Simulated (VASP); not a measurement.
# HgS (Fm-3m) in VASP: further runs

One crystal, HgS, is run at these levels: PBE+D3(BJ); tasks: single point, relaxation of cell and atoms.

Program: VASP 6.6.1. These are calculated values, not measurements. Logs are shortened: lines on timing, memory, paths and dates and some standing lists are left out, and cuts for length are marked.

**1. The structure**

Symmetry: Fm-3m, No. 225, cubic system. The conventional cell has a = 5.489 Å, b = 5.489 Å, c = 5.489 Å, α = 90.00°, β = 90.00°, γ = 90.00°. Hg (site symmetry m-3m) is surrounded by 6 S at 2.74 Å. Around S (site symmetry m-3m) lie 6 Hg at 2.74 Å.

Measurements of this composition are mostly on another form, of space group No. 152.

**2. Single point, PBE+D3(BJ)**

INCAR reads:

```
ALGO = Normal ; EDIFF = 1E-6
ENCUT = 520 ; GGA = PE
ISIF = 2 ; ISMEAR = 0
IVDW = 12 ; LASPH = T
LCHARG = F ; LREAL = F
LWAVE = F ; NBANDS = 16
NELM = 60 ; PREC = Accurate
SIGMA = 0.1
```

KPOINTS reads:

```
k-points
0
Gamma
  14 14 14
```

POSCAR reads:

```
HgS
1.0
    0.0000000000      2.7446653770      2.7446653770
    2.7446653770      0.0000000000      2.7446653770
    2.7446653770      2.7446653770      0.0000000000
Hg S
1 1
Direct
    0.0000000000      0.0000000000      0.0000000000
    0.5000000000      0.5000000000      0.5000000000
```

Potentials or basis: VASP PAW PBE potentials, release 64 (Hg, S).

Command:

```sh
$ cat potpaw_PBE.64/Hg/POTCAR potpaw_PBE.64/S/POTCAR > POTCAR
$ mpirun -np 1 vasp_std > vasp.out
```

OUTCAR:

```text
EDIFF = 1E-6
   ENCUT = 520
   GGA = PE
   ISIF = 2
   ISMEAR = 0
   IVDW = 12
   LASPH = T
   LREAL = F
   NELM = 60
   PREC = Accurate
 IVDW          = 12

 ion  position               nearest neighbor table
   1  0.000  0.000  0.000-   2 2.74   2 2.74   2 2.74   2 2.74   2 2.74   2 2.74
   2  0.500  0.500  0.500-   1 2.74   1 2.74   1 2.74   1 2.74   1 2.74   1 2.74

  LATTYP: Found a face centered cubic cell.
 ALAT       =     5.4893307540

  Lattice vectors:

 A1 = (   0.0000000000,   2.7446653770,   2.7446653770)
 A2 = (   2.7446653770,   0.0000000000,   2.7446653770)
 A3 = (   2.7446653770,   2.7446653770,   0.0000000000)

Analysis of symmetry for initial positions (statically):
=====================================================================
 Subroutine PRICEL returns:
 Original cell was already a primitive cell.

 Routine SETGRP: Setting up the symmetry group for a
 face centered cubic supercell.

 Subroutine GETGRP returns: Found 48 space group operations
 (whereof 48 operations were pure point group operations)
 out of a pool of 48 trial point group operations.

The static configuration has the point symmetry O_h .

Analysis of symmetry for dynamics (positions and initial velocities):
=====================================================================
 Subroutine PRICEL returns:
 Original cell was already a primitive cell.

 Routine SETGRP: Setting up the symmetry group for a
 face centered cubic supercell.

 Subroutine GETGRP returns: Found 48 space group operations
 (whereof 48 operations were pure point group operations)
 out of a pool of 48 trial point group operations.

The dynamic configuration has the point symmetry O_h .

 Subroutine INISYM returns: Found 48 space group operations
 (whereof 48 operations are pure point group operations),
 and found     1 'primitive' translations

----------------------------------------------------------------------------------------

                                     Primitive cell

  volume of cell :      41.3522

  direct lattice vectors                    reciprocal lattice vectors
     0.000000000  2.744665377  2.744665377    -0.182171570  0.182171570  0.182171570
     2.744665377  0.000000000  2.744665377     0.182171570 -0.182171570  0.182171570
     2.744665377  2.744665377  0.000000000     0.182171570  0.182171570 -0.182171570

  length of vectors
[... 82 lines left out ...]
   EDIFF  = 0.1E-05   stopping-criterion for ELM
   LREAL  =      F    real-space projection
   EDIFFG = 0.1E-04   stopping-criterion for IOM
   NSW    =      0    number of steps for IOM
   IBRION =     -1    ionic relax: 0-MD 1-quasi-New 2-CG
   NFREE  =      0    steps in history (QN), initial steepest desc. (CG)
   ISIF   =      2    stress and relaxation
   ISYM   =      2    0-nonsym 1-usesym 2-fastsym
   POTIM  = 0.5000    time-step for ionic-motion
   TEBEG  =    0.0;   TEEND  =   0.0 temperature during run
   PSTRESS=    0.0 pullay stress
   NELECT =      18.0000    total number of electrons
   NUPDOWN=      -1.0000    fix difference up-down
   EMIN   =  10.00;   EMAX   =-10.00  energy-range for DOS
   EFERMI =   0.00;   METHOD = LEGACY
   ISMEAR =     0;   SIGMA  =   0.10  broadening in eV -4-tet -1-fermi 0-gaus
   EFERMI_NEDOS =   21; number of points for ismear=-14 and -15
   IALGO  =     38    algorithm
   IMIX   =      4    mixing-type and parameters
     AMIX     =   0.40;   BMIX     =  1.00
     AMIX_MAG =   1.60;   BMIX_MAG =  1.00
  volume/ion in A,a.u.               =      20.68       139.53
  Fermi-wavevector in a.u.,A,eV,Ry     =   1.240699  2.344580 20.943894  1.539333
  Thomas-Fermi vector in A             =   2.375128
   LORBIT       =      0    0 simple, 1 ext, 2 COOP (PROOUT), +10 PAW based schemes
   GGA     = PE    functional components
   LHFCALC =     F    Hartree Fock is set to
   AEXX    =    0.0000 exact exchange contribution
   IVDW    =    12    specifies the selected vdW correction
   LEPSILON=     F    determine dielectric tensor
   LRPA    =     F    only Hartree local field effects (RPA)
 non-spin polarized calculation
 Gauss-broadening in eV      SIGMA  =   0.10
  energy-cutoff  :      520.00
  volume of cell :       41.35
 maximum number of plane-waves:      1139
 NGX is ok and might be reduce to    30
   NGX = 15   NGY = 15   NGZ = 15

 number of electron      17.9999999 magnetization

 Free energy of the ion-electron system (eV)
  ---------------------------------------------------
  ext. energy  EPLUGINS =         0.00000000
  ---------------------------------------------------
  free energy    TOTEN  =        -4.17207479 eV

  energy without entropy =       -4.16771840  energy(sigma->0) =       -4.16989659

 E-fermi :   3.6430     XC(G=0): -10.5684

 val. band max:        3.6379514429   @ k =  -0.2857   0.2143   0.0000
 cond. band min:       3.6795947742   @ k =  -0.4286   0.4286   0.0714
 fundamental gap:      0.0416433313
 Fermi energy:         3.6430251635

 k-point     1 :       0.0000    0.0000    0.0000
  band No.  band energies     occupation
      1      -9.8732      2.00000
      2      -2.7056      2.00000
      3      -2.7056      2.00000
      4      -2.7056      2.00000
      5      -2.7001      2.00000
      6      -2.7001      2.00000
[... 433 lines left out ...]
      3      -2.8605      2.00000
      4      -2.8514      2.00000
      5      -2.5636      2.00000
      6      -2.4691      2.00000
[... 8 lines left out ...]
     15      16.1108      0.00000
     16      16.1604      0.00000

 [... further k-points ...]

------------------------ aborting loop because EDIFF is reached ----------------------------------------

 Edisp (eV)   -0.79427

 E8    (eV) :    -0.3304

  FORCE on cell =-STRESS in cart. coord.  units (eV):
  Direction    XX          YY          ZZ          XY          YZ          ZX
  --------------------------------------------------------------------------------------
  -------------------------------------------------------------------------------------
  Total       0.10471     0.10471     0.10471     0.00000     0.00000     0.00000
  in kB       4.05700     4.05700     4.05700     0.00000     0.00000     0.00000
  external pressure =        4.06 kB  Pullay stress =        0.00 kB

 VOLUME and BASIS-vectors are now :
 -----------------------------------------------------------------------------
  energy-cutoff  :      520.00
  volume of cell :       41.35
      direct lattice vectors                 reciprocal lattice vectors
     0.000000000  2.744665377  2.744665377    -0.182171570  0.182171570  0.182171570
     2.744665377  0.000000000  2.744665377     0.182171570 -0.182171570  0.182171570
     2.744665377  2.744665377  0.000000000     0.182171570  0.182171570 -0.182171570

 POSITION                                       TOTAL-FORCE (eV/Angst)
 -----------------------------------------------------------------------------------
      0.00000      0.00000      0.00000         0.000000     -0.000000     -0.000000
      2.74467      2.74467      2.74467        -0.000000      0.000000      0.000000
 -----------------------------------------------------------------------------------
    total drift:                               -0.000000      0.000000      0.000000

  FREE ENERGIE OF THE ION-ELECTRON SYSTEM (eV)
  ---------------------------------------------------
  free  energy   TOTEN  =        -4.9663460766 eV

  energy  without entropy=       -4.9619896800  energy(sigma->0) =       -4.96416788
```

OSZICAR:

```text
N       E                     dE             d eps       ncg     rms          rms(c)
DAV:   1     0.111388731481E+03    0.11139E+03   -0.90208E+03  3408   0.105E+03
DAV:   2    -0.866888653240E+00   -0.11226E+03   -0.10384E+03  4016   0.249E+02
DAV:   3    -0.462126955347E+01   -0.37544E+01   -0.37374E+01  4264   0.468E+01
DAV:   4    -0.463890170942E+01   -0.17632E-01   -0.17630E-01  3984   0.332E+00
DAV:   5    -0.463906485763E+01   -0.16315E-03   -0.16315E-03  4352   0.317E-01    0.949E+00
DAV:   6    -0.418088883666E+01    0.45818E+00   -0.76626E-01  4696   0.122E+01    0.751E+00
DAV:   7    -0.417400691420E+01    0.68819E-02   -0.11694E-01  3920   0.249E+00    0.367E+00
DAV:   8    -0.417218607857E+01    0.18208E-02   -0.11048E-02  3936   0.126E+00    0.211E-01
DAV:   9    -0.417204046108E+01    0.14562E-03   -0.10943E-03  4296   0.476E-01    0.427E-02
DAV:  10    -0.417205908117E+01   -0.18620E-04   -0.11578E-04  4128   0.117E-01    0.419E-02
DAV:  11    -0.417207655427E+01   -0.17473E-04   -0.29368E-05  4096   0.552E-02    0.145E-02
DAV:  12    -0.417207472912E+01    0.18251E-05   -0.58811E-06  4248   0.271E-02    0.555E-03
DAV:  13    -0.417207479184E+01   -0.62719E-07   -0.76248E-07  2008   0.640E-03
   1 F= -.49663461E+01 E0= -.49641679E+01  d E =-.435640E-02
```

stdout:

```text
POSCAR found type information on POSCAR HgS
 POSCAR found :  2 types and       2 ions
 scaLAPACK will be used
 LDA part: xc-table for (Slater+PW92), standard interpolation
 POSCAR, INCAR and KPOINTS ok, starting setup
 FFT: planning ... GRIDC
 FFT: planning ... GRID_SOFT
 FFT: planning ... GRID
 WAVECAR not read
 entering main loop
```

Wall time 39 s (1 thread of Intel Xeon Platinum 8559C (Emerald Rapids), shared host); peak memory 0.22 GiB.

What came out:

```yaml
Free_energy: -4.9663 eV
Pressure: 0.4 GPa
Band_gap_on_the_k_mesh: none (metal or under the smearing width)
Dispersion_energy_per_atom: -0.397 eV
```

Caveat: pairwise dispersion overbinds metals, which lowers pressure and volume.

**3. Relaxation of cell and atoms, PBE+D3(BJ)**

This run uses another cell than the first one, of 21.74 Å³/atom, 1.051 times its volume.

INCAR reads:

```
SYSTEM = HgS
  PREC = Accurate
  ENCUT = 600
  EDIFF = 1E-6
  ISMEAR = 0
  SIGMA = 0.1
  LREAL = .False.
  LASPH = .True.
  NELM = 60
  ALGO = Normal
  ISIF = 3
  LWAVE = .False.
  LCHARG = .False.
  GGA = PE
  IVDW = 12
  IBRION = 2
  NSW = 100
  EDIFFG = -0.005
```

KPOINTS reads:

```
Automatic mesh
0
Gamma
  14 14 14
  0 0 0
```

POSCAR reads:

```
HgS
1.0
    0.0000000000      2.7907650000      2.7907650000
    2.7907650000      0.0000000000      2.7907650000
    2.7907650000      2.7907650000      0.0000000000
Hg S
1 1
Direct
    0.0000000000      0.0000000000      0.0000000000
    0.5000000000      0.5000000000      0.5000000000
```

Potentials or basis: VASP PAW PBE potentials, release 64 (Hg, S).

Command:

```sh
$ cat potpaw_PBE.64/Hg/POTCAR potpaw_PBE.64/S/POTCAR > POTCAR
$ mpirun -np 1 vasp_std > vasp.out
```

It took 56 s on 1 thread of Intel Xeon Platinum 8559C (Emerald Rapids), shared host; peak memory 0.24 GiB.

The run converged. Its results:

```yaml
Free_energy: -4.9672 eV
Relaxed_volume: 20.80 Å³/atom
Relaxed_cell: a = 3.890 Å, b = 3.890 Å, c = 3.890 Å, α = 60.00°, β = 60.00°, γ = 60.00°
Space_group_after_relaxing_to_0.05_Å: Fm-3m (No. 225)
Energy_gained_by_relaxing: 9.0 meV/atom
Ionic_steps: 3
Pressure_after_relaxing: 0.0 GPa
Band_gap_on_the_k_mesh: none (metal or under the smearing width)
Dispersion_energy_per_atom: -0.395 eV
```

The path:
```
step  energy change (eV)  largest force (eV/Å)  pressure (GPa)  volume (Å³)
   1              0.0000                0.0000           -2.95        43.47
   2             -0.0158                0.0000            1.17        41.00
   3             -0.0180                0.0000           -0.04        41.61
```

Final structure:
```xyz
2
Lattice="0.0000 2.7503 2.7503 2.7503 0.0000 2.7503 2.7503 2.7503 0.0000" Properties=species:S:1:pos:R:3 pbc="T T T"
Hg    0.0000    0.0000    0.0000
S     2.7503    2.7503    2.7503
```

Levels at points of the mesh, in eV from the Fermi level:
| k point | band 7 | band 8 | band 9 | band 10 | band 11 | band 12 |
| --- | --- | --- | --- | --- | --- | --- |
| (0.00, 0.00, 0.00) | -1.32 | -1.32 | -1.32 | -0.73 | 9.65 | 9.65 |
| (0.50, 0.00, 0.00) | -4.96 | 0.16 | 0.16 | 3.13 | 5.03 | 5.58 |
| (0.50, 0.50, 0.00) | -4.62 | -2.62 | -2.62 | -1.68 | 6.69 | 9.26 |

Caveat: pairwise dispersion overbinds metals, which lowers pressure and volume. The run has no spin-orbit coupling, so splittings on Hg are missing.

**4. Single point, PBE+D3(BJ)**

INCAR reads:

```
SYSTEM = HgS
PREC = Accurate
ENCUT = 520
EDIFF = 1E-7
ISMEAR = 0
SIGMA = 0.1
LREAL = .FALSE.
LASPH = .TRUE.
NELM = 60
ALGO = Normal
ISIF = 2
LWAVE = .FALSE.
LCHARG = .FALSE.
GGA = PE
IVDW = 12
NBANDS = 16
```

KPOINTS reads:

```
regular mesh
0
G
  14 14 14
  0 0 0
```

POSCAR reads:

```
HgS
1.0
    0.0000000000      2.7446653770      2.7446653770
    2.7446653770      0.0000000000      2.7446653770
    2.7446653770      2.7446653770      0.0000000000
Hg S
1 1
Direct
    0.0000000000      0.0000000000      0.0000000000
    0.5000000000      0.5000000000      0.5000000000
```

Potentials or basis: VASP PAW PBE potentials, release 64 (Hg, S).

Command:

```sh
$ cat potpaw_PBE.64/Hg/POTCAR potpaw_PBE.64/S/POTCAR > POTCAR
$ mpirun -np 1 vasp_std > vasp.out
```

OUTCAR:

```text
SYSTEM = HgS
   PREC = Accurate
   ENCUT = 520
   EDIFF = 1E-7
   ISMEAR = 0
   LREAL = .FALSE.
   LASPH = .TRUE.
   NELM = 60
   ISIF = 2
   GGA = PE
   IVDW = 12
 IVDW          = 12

 ion  position               nearest neighbor table
   1  0.000  0.000  0.000-   2 2.74   2 2.74   2 2.74   2 2.74   2 2.74   2 2.74
   2  0.500  0.500  0.500-   1 2.74   1 2.74   1 2.74   1 2.74   1 2.74   1 2.74

  LATTYP: Found a face centered cubic cell.
 ALAT       =     5.4893307540

  Lattice vectors:

 A1 = (   0.0000000000,   2.7446653770,   2.7446653770)
 A2 = (   2.7446653770,   0.0000000000,   2.7446653770)
 A3 = (   2.7446653770,   2.7446653770,   0.0000000000)

Analysis of symmetry for initial positions (statically):
=====================================================================
 Subroutine PRICEL returns:
 Original cell was already a primitive cell.

 Routine SETGRP: Setting up the symmetry group for a
 face centered cubic supercell.

 Subroutine GETGRP returns: Found 48 space group operations
 (whereof 48 operations were pure point group operations)
 out of a pool of 48 trial point group operations.

The static configuration has the point symmetry O_h .

Analysis of symmetry for dynamics (positions and initial velocities):
=====================================================================
 Subroutine PRICEL returns:
 Original cell was already a primitive cell.

 Routine SETGRP: Setting up the symmetry group for a
 face centered cubic supercell.

 Subroutine GETGRP returns: Found 48 space group operations
 (whereof 48 operations were pure point group operations)
 out of a pool of 48 trial point group operations.

The dynamic configuration has the point symmetry O_h .

 Subroutine INISYM returns: Found 48 space group operations
 (whereof 48 operations are pure point group operations),
 and found     1 'primitive' translations

----------------------------------------------------------------------------------------

                                     Primitive cell

[... 112 lines left out ...]
  Fermi-wavevector in a.u.,A,eV,Ry     =   1.240699  2.344580 20.943894  1.539333
  Thomas-Fermi vector in A             =   2.375128
   LORBIT       =      0    0 simple, 1 ext, 2 COOP (PROOUT), +10 PAW based schemes
   GGA     = PE    functional components
   LHFCALC =     F    Hartree Fock is set to
   AEXX    =    0.0000 exact exchange contribution
   IVDW    =    12    specifies the selected vdW correction
   LEPSILON=     F    determine dielectric tensor
   LRPA    =     F    only Hartree local field effects (RPA)
 non-spin polarized calculation
 Gauss-broadening in eV      SIGMA  =   0.10
  energy-cutoff  :      520.00
  volume of cell :       41.35
 maximum number of plane-waves:      1139
 NGX is ok and might be reduce to    30
   NGX = 15   NGY = 15   NGZ = 15

 number of electron      17.9999999 magnetization

 Free energy of the ion-electron system (eV)
  ---------------------------------------------------
  ext. energy  EPLUGINS =         0.00000000
  ---------------------------------------------------
  free energy    TOTEN  =        -4.17207480 eV

  energy without entropy =       -4.16771839  energy(sigma->0) =       -4.16989660

 E-fermi :   3.6430     XC(G=0): -10.5684

 val. band max:        3.6379535115   @ k =  -0.2857   0.2143   0.0000
 cond. band min:       3.6795958562   @ k =  -0.4286   0.4286   0.0714
 fundamental gap:      0.0416423446
 Fermi energy:         3.6430270376

 k-point     1 :       0.0000    0.0000    0.0000
  band No.  band energies     occupation
      1      -9.8732      2.00000
      2      -2.7056      2.00000
      3      -2.7056      2.00000
      4      -2.7056      2.00000
      5      -2.7001      2.00000
      6      -2.7001      2.00000
[... 433 lines left out ...]
      3      -2.8605      2.00000
      4      -2.8514      2.00000
      5      -2.5636      2.00000
      6      -2.4691      2.00000
[... 8 lines left out ...]
     15      16.1108      0.00000
     16      16.1604      0.00000

 [... further k-points ...]

------------------------ aborting loop because EDIFF is reached ----------------------------------------

 Edisp (eV)   -0.79427

 E8    (eV) :    -0.3304

  FORCE on cell =-STRESS in cart. coord.  units (eV):
  Direction    XX          YY          ZZ          XY          YZ          ZX
  --------------------------------------------------------------------------------------
  -------------------------------------------------------------------------------------
  Total       0.10430     0.10430     0.10430    -0.00000     0.00000     0.00000
  in kB       4.04114     4.04114     4.04114    -0.00000     0.00000     0.00000
  external pressure =        4.04 kB  Pullay stress =        0.00 kB

 VOLUME and BASIS-vectors are now :
 -----------------------------------------------------------------------------
  energy-cutoff  :      520.00
  volume of cell :       41.35
      direct lattice vectors                 reciprocal lattice vectors
     0.000000000  2.744665377  2.744665377    -0.182171570  0.182171570  0.182171570
     2.744665377  0.000000000  2.744665377     0.182171570 -0.182171570  0.182171570
     2.744665377  2.744665377  0.000000000     0.182171570  0.182171570 -0.182171570

 POSITION                                       TOTAL-FORCE (eV/Angst)
 -----------------------------------------------------------------------------------
      0.00000      0.00000      0.00000         0.000000      0.000000      0.000000
      2.74467      2.74467      2.74467         0.000000     -0.000000     -0.000000
 -----------------------------------------------------------------------------------
    total drift:                               -0.000000      0.000000      0.000000

  FREE ENERGIE OF THE ION-ELECTRON SYSTEM (eV)
  ---------------------------------------------------
  free  energy   TOTEN  =        -4.9663460817 eV

  energy  without entropy=       -4.9619896791  energy(sigma->0) =       -4.96416788
```

Wall time 38 s (1 thread of Intel Xeon Platinum 8559C (Emerald Rapids), shared host); peak memory 0.22 GiB.

What came out:

| Quantity | Value |
| --- | --- |
| Free energy | -4.9663 eV |
| Pressure | 0.4 GPa |
| Band gap on the k mesh | none (metal or under the smearing width) |
| Dispersion energy per atom | -0.397 eV |

Caveat: pairwise dispersion overbinds metals, which lowers pressure and volume.
